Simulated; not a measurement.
The following input was run with an electronic-structure code.

```yaml
crystal:
  lattice:
    - [4.4295510906, 0.0011223351, -0.0017532818]
    - [-2.211573269, 3.8578507175, 0.0031016249]
    - [-0.0816278035, -0.2106117649, 5.2989972949]
  atoms:
    - { symbol: Be, position: [0.669605259, 0.3429666255, 0.607543376] }
    - { symbol: Be, position: [0.3303234402, 0.664311296, 0.3999649438] }
    - { symbol: B, position: [0.0005974832, 0.0046070614, 0.4987416759] }
    - { symbol: H, position: [0.5653442047, 0.1324383414, 0.9801803286] }
    - { symbol: O, position: [0.3103029082, 0.003998634, 0.4940178574] }
    - { symbol: O, position: [0.000864341, 0.3140037573, 0.5007635654] }
    - { symbol: O, position: [0.6918012554, 0.6960793533, 0.501174444] }
    - { symbol: O, position: [0.6773528995, 0.3649503793, 0.9118974884] }
basis:
  ecutwfc: 420
kpoints:
  mp_grid: { grid: [6, 6, 4] }
hamiltonian:
  xc: pbe
  dispersion: d3bj
scf:
  occupations: { method: gaussian, width: 0.02 }
output:
  forces: true
  stress: true
  eigenvalues: true
```

Run as
```bash
dft run input.yaml --threads 2 --pin off --max-ram 5120MiB --backend cpu --events-out ev --progress --plain --runs-dir out
```

Method: DFT PBE+D3(BJ), scalar-relativistic, plane waves, PAW.

From the run's log, abridged:

```
Pseudopotentials: kind: paw
Pseudopotential: Be, paw, valence charge 2, recommended cutoff 420 eV (normal)
Pseudopotential: B, paw, valence charge 3, recommended cutoff 420 eV (normal)
Pseudopotential: H, paw, valence charge 1, recommended cutoff 420 eV (normal)
Pseudopotential: O, paw, valence charge 6, recommended cutoff 420 eV (normal)
Functional definition: PBE
Crystal: 8 atoms, lattice volume = 90.567 Å³
Basis set: ecut = 420 eV, 1781 PW (Γ), exchange–correlation on 60×60×72 points (8 copies of the dense FFT grid, shifted against one another)
Bands: 24, of which v1, the nominal top of the filled ones, is band 16 counted from 1 (15 counted from 0)
Symmetry: 1 space group operations
Space group: P1 (ITA 1), of the structure as read, at distance tolerance 4.5e-5 Å
k-points: 76 of 144 (time reversal used)
Initial density: superposition of atomic densities (neutral atoms: chi_scale 0, normalization atom), corrected by the library's trained network
Initial wavefunctions: pseudopotential atomic-orbital guess
Functional: x = pbe(κ = 0.804, μ = 0.21951497), c = pbe(β = 0.06672455)
SCF iter   1: F=—  HF=-2634.910095 eV  |F-HF|=—  |Δ(HF+E_count)|=         —  Δρ=2.85e-3  dr2=7.98e-3  ethr=1.77e-3  ⟨swp⟩=6.7  Hψ=10479  notcnv=0  defer=5
SCF iter   2: F=—  HF=-2634.910860 eV  |F-HF|=—  |Δ(HF+E_count)|=   7.65e-4  Δρ=1.53e-3  dr2=1.59e-3  ethr=2.49e-5  ⟨swp⟩=2.4  Hψ=3580  notcnv=0  defer=234
SCF iter   3: F=—  HF=-2634.911607 eV  |F-HF|=—  |Δ(HF+E_count)|=   7.47e-4  Δρ=7.00e-4  dr2=5.61e-4  ethr=4.97e-6  ⟨swp⟩=2.0  Hψ=2948  notcnv=0  defer=158
automatic band count: iteration 3 solves 23 bands in place of 24: the levels show a gap, and the empty bands left out lie too high to hold charge; the band table lists the bands solved (type scf.n_extra_bands for more)
SCF iter   4: F=—  HF=-2634.911832 eV  |F-HF|=—  |Δ(HF+E_count)|=   2.25e-4  Δρ=1.78e-4  dr2=4.93e-5  ethr=1.75e-6  ⟨swp⟩=2.0  Hψ=2681  notcnv=0  defer=158
SCF iter   5: F=—  HF=-2634.911769 eV  |F-HF|=—  |Δ(HF+E_count)|=   6.35e-5  Δρ=8.32e-5  dr2=5.93e-6  ethr=1.54e-7  ⟨swp⟩=2.0  Hψ=2456  notcnv=0  defer=158
SCF iter   6: F=—  HF=-2634.911773 eV  |F-HF|=—  |Δ(HF+E_count)|=   4.56e-6  Δρ=5.80e-5  dr2=2.33e-6  ethr=1.85e-8  ⟨swp⟩=2.0  Hψ=2667  notcnv=0  defer=158
SCF iter   7: F=—  HF=-2634.911773 eV  |F-HF|=—  |Δ(HF+E_count)|=   1.15e-8  Δρ=1.20e-5  dr2=1.18e-7  ethr=7.27e-9  ⟨swp⟩=2.0  Hψ=2621  notcnv=0  defer=158
SCF iter   8: F=-2634.911774 eV  HF=-2634.911774 eV  |F-HF|=1.84e-8  |Δ(HF+E_count)|=   2.51e-7  Δρ=2.24e-6  dr2=5.84e-9  ethr=3.13e-10  ⟨swp⟩=9.8  Hψ=8331  notcnv=0
SCF 1 converged in 8 iterations: F = -2634.911774 eV  dr2 = 5.84e-9
SCF converged after 8 iterations
Free energy (F): -2634.911774 eV
Harris-Foulkes:  -2634.911774 eV  (|F-HF|=1.84e-8)
Internal energy: -2634.911774 eV  (E = F + TS)
E sigma→0 (E₀):  -2634.911774 eV
Fermi energy:    3.047318 eV
--- Per-component energies (eV) ---
  E_band       = -205.700084
  E_kinetic    = 809.070451
  E_local      = -2492.708619  (includes V_loc(G=0)·N_el)
  E_nonlocal   = 215.404329
  E_hartree    = 940.105091
  E_xc         = -373.801748
  E_vxc        = -465.071507  (∫ρ·V_xc dr)
  E_paw        = -833.612575  (= ΣΔE_a)
  E_vpaw       = -152.612602  (= ΣTr[D̂ρ^β])
  E_aug_tail   = 0.008918  (compensation charges beyond the density's cutoff)
  E_ewald      = -898.651063
  E_disp       = -0.726559  (pairwise vdW)
  E_smearing   =  0.000000  (= −TS)
--- Forces (eV/Å), atoms counted from 1 ---
  atom   1  Be    -0.00621740     0.05772371     1.45861607
  atom   2  Be    -0.11923751    -0.21356381     2.57454336
  atom   3  B     -0.11400577     0.04469669    -0.00552382
  atom   4  H      0.00576685     0.62746714    -0.25314741
  atom   5  O      0.51021058    -0.77620663    -1.18545068
  atom   6  O      0.54809612     0.60756695    -1.21607797
  atom   7  O     -0.78632973     0.11133884    -1.02991294
  atom   8  O     -0.03827422    -0.45902353    -0.34298879
--- Stress (GPa, compression-positive) ---
       -1.051431       0.079289      -0.016682
        0.079301      -2.509522      -0.410543
       -0.016680      -0.410533      -5.939200
  P = ⅓ Tr σ = -3.1667 GPa (-31.667 kbar)
--- Band table (eV; the first three rows and the last of 76) ---
  k-point 0: bands = ["-19.4438", "-17.4863", "-17.4241", "-15.2935", "-6.6663", "-6.2849", "-6.2163", "-4.6290", "-3.1251", "-2.6232", "-1.9745", "-1.8944", "-0.7000", "-0.6161", "0.6756", "1.5703", "4.4916", "7.5403", "9.4449", "10.6157", "11.4879", "11.6553", "13.1736"]
  k-point 1: bands = ["-19.4412", "-17.4860", "-17.4239", "-15.3022", "-6.6717", "-6.2801", "-6.2132", "-4.5421", "-3.1369", "-2.7254", "-1.9859", "-1.8812", "-0.7054", "-0.6239", "0.5878", "1.5870", "4.9428", "7.4357", "8.8687", "10.7291", "11.5102", "11.6900", "12.9452"]
  k-point 2: bands = ["-19.4386", "-17.4857", "-17.4237", "-15.3108", "-6.6767", "-6.2754", "-6.2099", "-4.4459", "-3.1627", "-2.8159", "-1.9974", "-1.8754", "-0.7140", "-0.6327", "0.5192", "1.6030", "5.4841", "7.3413", "8.2707", "10.8004", "11.4526", "11.6654", "13.0322"]
  k-point 75: bands = ["-18.9055", "-18.0617", "-17.6468", "-15.2901", "-6.9172", "-5.4385", "-4.6782", "-4.1104", "-3.8333", "-3.0438", "-2.7128", "-1.8843", "-1.4264", "-1.0831", "0.5916", "1.4045", "6.0762", "7.3721", "8.9056", "10.2991", "10.7963", "10.9662", "12.2719"]
```

Self-consistency was reached.

It took 5.2 s on 2 threads of Intel(R) Xeon(R) Platinum 8488C (Sapphire Rapids), on a shared host, peak memory 0.44 GiB.